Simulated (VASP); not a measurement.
Runs of VASP 6.6.1 on InAs. The structure is hexagonal, space group P6_3mc (No. 186). The conventional cell has a = 4.311 Å, b = 4.311 Å, c = 7.086 Å, α = 90.00°, β = 90.00°, γ = 120.00°. In (site symmetry 3m) is surrounded by 4 As at 2.64 to 2.65 Å. As (site symmetry 3m) has 4 In at 2.64 to 2.65 Å as nearest neighbours. Measurements of this composition are mostly on another form, of space group No. 216.

| task | level | potentials or basis | cell | gap on the mesh (eV) | pressure (GPa) | relaxed volume (Å³/atom) | largest force (eV/Å) |
| --- | --- | --- | --- | --- | --- | --- | --- |
| relaxation of shape and atoms at fixed volume | r2SCAN | VASP PAW PBE potentials, release 64 (In_d, As) | atoms relaxed at fixed volume | 0.13 | 0.0 | - | - |
| relaxation of cell and atoms | r2SCAN | VASP PAW PBE potentials, release 64 (In_d, As) | relaxed | 0.14 | 0.1 | (a) | - |
| relaxation of shape and atoms at fixed volume | LDA | VASP PAW LDA potentials, release 64 (In_d, As) | atoms relaxed at fixed volume from: a relaxed cell with its volume scaled by 0.96 | none | 2.7 | - | 0.01 |
| relaxation of shape and atoms at fixed volume | LDA | VASP PAW LDA potentials, release 64 (In_d, As) | atoms relaxed at fixed volume from: a relaxed cell with its volume scaled by 0.98 | none | 1.3 | - | 0.01 |
| relaxation of cell and atoms | LDA | VASP PAW LDA potentials, release 64 (In_d, As) | relaxed | none | 0.0 | (b) | - |
| relaxation of shape and atoms at fixed volume | LDA | VASP PAW LDA potentials, release 64 (In_d, As) | atoms relaxed at fixed volume from: a relaxed cell with its volume scaled by 1.04 | none | -2.1 | - | 0.01 |
| relaxation of shape and atoms at fixed volume | LDA | VASP PAW LDA potentials, release 64 (In_d, As) | atoms relaxed at fixed volume from: a relaxed cell with its volume scaled by 1.02 | none | -1.1 | - | - |
| relaxation of shape and atoms at fixed volume | r2SCAN | VASP PAW PBE potentials, release 64 (In_d, As) | atoms relaxed at fixed volume from: a relaxed cell with its volume scaled by 0.94 | 0.47 | 4.1 | - | - |
| relaxation of shape and atoms at fixed volume | LDA | VASP PAW LDA potentials, release 64 (In_d, As) | atoms relaxed at fixed volume from: a relaxed cell with its volume scaled by 1.06 | none | -3.0 | - | - |
| relaxation of shape and atoms at fixed volume | r2SCAN | VASP PAW PBE potentials, release 64 (In_d, As) | atoms relaxed at fixed volume from: a relaxed cell with its volume scaled by 1.06 | none | -2.9 | - | - |
| relaxation of shape and atoms at fixed volume | LDA | VASP PAW LDA potentials, release 64 (In_d, As) | atoms relaxed at fixed volume | none | 0.0 | - | - |

Alike in all rows: no spin polarisation; k mesh 9 × 9 × 5; cutoff (eV) 600; smearing gaussian 0.03 eV.

**Question.** Estimate the missing entries.

**Answer.** (a) 28.47; (b) 27.42.

Caveats: the relaxation stopped at its first step, so nothing moved (some runs); the PAW data sets were made with another functional, which shifts forces and pressure a little (some runs); spin-orbit coupling is left out, which moves the levels of the heavy elements (some runs); this crystal is a semiconductor, whose small gap the functional closes, so the metal is an error of the method (some runs).

A k mesh can miss the band edges, and the runs leave out spin-orbit coupling on As, In.

A gap of «none» marks a metal or a gap under the smearing width.

Wall-clock times with 4 atoms in the input: LDA relaxation (6 runs), 2.6 to 5.2 min each; r2SCAN relaxation (3 runs), 4.1 to 5 min each; r2SCAN cell relaxation, 4.8 min; LDA cell relaxation, 5 min. They ran on one MPI rank of AMD EPYC 7R43 (Zen 3) or Intel Xeon 6975P-C (Granite Rapids). Launch command: `mpirun -np 1 vasp_std > vasp.out`. Each time covers all that its run computed. The hosts were shared, so the times are rough.
